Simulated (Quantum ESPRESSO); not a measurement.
AlP: band structure with PBE

**Experimental background.**

From a printed reference work, data compilation, for a bulk crystal of AlP at 4.2 K: band gap 2.505 eV (indirect).

Crystal: AlP.

```xyz
2
Lattice="0.0000 2.7255 2.7255 2.7255 0.0000 2.7255 2.7255 2.7255 0.0000" Properties=species:S:1:pos:R:3 pbc="T T T"
P     4.0882    4.0882    4.0882
Al    0.0000    0.0000    0.0000
```

```
Program             : Quantum ESPRESSO 7.5
Task                : band structure
Functional          : PBE
Potentials or basis : PseudoDojo 0.4.1 SR PBE standard
Cutoff              : 599 eV
Density cutoff      : 2395 eV
k mesh              : 8 × 8 × 8
Occupations         : fermi-dirac, width 0.05 eV
Spin                : no spin polarisation
Mixing beta         : 0.5
Most SCF iterations : 120
SCF threshold       : 4e-10 Ry
```

```
Pressure                : 2.7 GPa
Band gap on the k mesh  : 1.57 eV, indirect (least direct gap 3.33 eV)
Band gap along the path : 1.57 eV, indirect (least direct gap 3.33 eV)
```

Levels at the corners of the path, in eV from the valence-band top:
| point | band 1 | band 2 | band 3 | band 4 | band 5 | band 6 | band 7 | band 8 |
| --- | --- | --- | --- | --- | --- | --- | --- | --- |
| Γ | -11.54 | 0.00 | 0.00 | 0.00 | 3.33 | 4.57 | 4.57 | 4.57 |
| X | -9.18 | -5.32 | -2.11 | -2.11 | 1.57 | 2.47 | 11.09 | 11.09 |
| W | -9.13 | -4.93 | -3.19 | -2.83 | 4.32 | 5.96 | 6.15 | 6.39 |
| K | -9.21 | -5.04 | -3.44 | -1.74 | 2.43 | 5.12 | 8.47 | 8.76 |
| Γ | -11.54 | 0.00 | 0.00 | 0.00 | 3.33 | 4.57 | 4.57 | 4.57 |
| L | -9.85 | -5.55 | -0.77 | -0.77 | 2.83 | 4.82 | 4.82 | 8.29 |
| U | -9.21 | -5.04 | -3.44 | -1.74 | 2.43 | 5.12 | 8.47 | 8.76 |
| W | -9.13 | -4.93 | -3.19 | -2.83 | 4.32 | 5.96 | 6.15 | 6.39 |
| L | -9.85 | -5.55 | -0.77 | -0.77 | 2.83 | 4.82 | 4.82 | 8.29 |
| K | -9.21 | -5.04 | -3.44 | -1.74 | 2.43 | 5.12 | 8.47 | 8.76 |
| U | -9.21 | -5.04 | -3.44 | -1.74 | 2.43 | 5.12 | 8.47 | 8.76 |
| X | -9.18 | -5.32 | -2.11 | -2.11 | 1.57 | 2.47 | 11.09 | 11.09 |

Wall time 13 s on 1 thread of Arm Neoverse V1, with other jobs on the host, peak memory 0.09 GiB.

Against the measured gap of AlP, 2.505 eV (indirect; 4.2 K; a printed reference work, data compilation), the calculated 1.57 eV is off by -0.94 eV. The value is that of PBE, without temperature or zero-point motion. Semilocal functionals fall short of measured gaps as a rule.

Caveat: some levels on the path didn't converge.
